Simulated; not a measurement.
BaAlGeH:

```
Ba Ge Al H
1.0
     4.34484    0.00000    0.00000
    -2.17242    3.76274    0.00000
     0.00000    0.00000    5.21606
Ba Ge Al H
1 1 1 1
Direct
  0.00000 0.00000 0.00000
  0.33333 0.66667 0.45510
  0.66667 0.33333 0.53950
  0.66667 0.33333 0.87030
```

```yaml
Program: an electronic-structure code
Task: single point
Functional: PBE
Potentials_or_basis: built-in PAW
Cutoff: "420 eV (not typed: the program's choice for these potentials)"
k_mesh: 7 × 7 × 5
Occupations: fermi-dirac, width 0.05 eV
Spin: no spin polarisation
```

On this cell: pressure 0.9 GPa; largest force 0.089 eV/Å; band gap on the k mesh 0.87 eV, indirect (least direct gap 1.21 eV).

The same run follows on a disturbed copy (atoms moved at random, drawn with an rms of 0.05 Å):

```
CELL_PARAMETERS angstrom
4.34484 0.00000 0.00000
-2.17242 3.76274 0.00000
0.00000 0.00000 5.21606
ATOMIC_POSITIONS crystal
Ba 0.99089 0.98446 0.00012
Ge 0.32983 0.65563 0.45076
Al 0.67380 0.33621 0.53830
H 0.66619 0.33214 0.87766
```

Question: What changes?

Answer: The energy moves by +4.5 meV/atom; pressure 0.8 GPa; largest force 0.479 eV/Å; band gap on the k mesh 0.70 eV, indirect (least direct gap 1.17 eV).

Forces on the atoms (eV/Å):
```
Ba   0.054  0.194 -0.030
Ge   0.097  0.333  0.017
Al  -0.156 -0.414  0.184
H    0.005 -0.113 -0.171
```

Stress tensor (GPa, compression positive):
```
 1.13  0.00 -0.02
 0.00  1.13 -0.10
-0.02 -0.10  0.12
```

Caveats: odd divisions of the mesh miss points on the zone boundary, where band edges often lie, so the gap on the mesh can be too wide; spin-orbit coupling is left out, which moves the levels of the heavy elements.

A k mesh can miss the band edges.

Cost: of two timed runs behind this (PBE single point; inputs of 4 atoms), the shorter took 4.1 s of wall time and the longer 11 s, on 2 threads of Intel Xeon at 2.7 GHz. Launch command: `dft run input.yaml --threads 2 --pin off --max-ram 5120MiB --backend cpu --events-out ev --progress --plain --runs-dir out`. The hosts were shared, so the times are rough. The program was a development build.
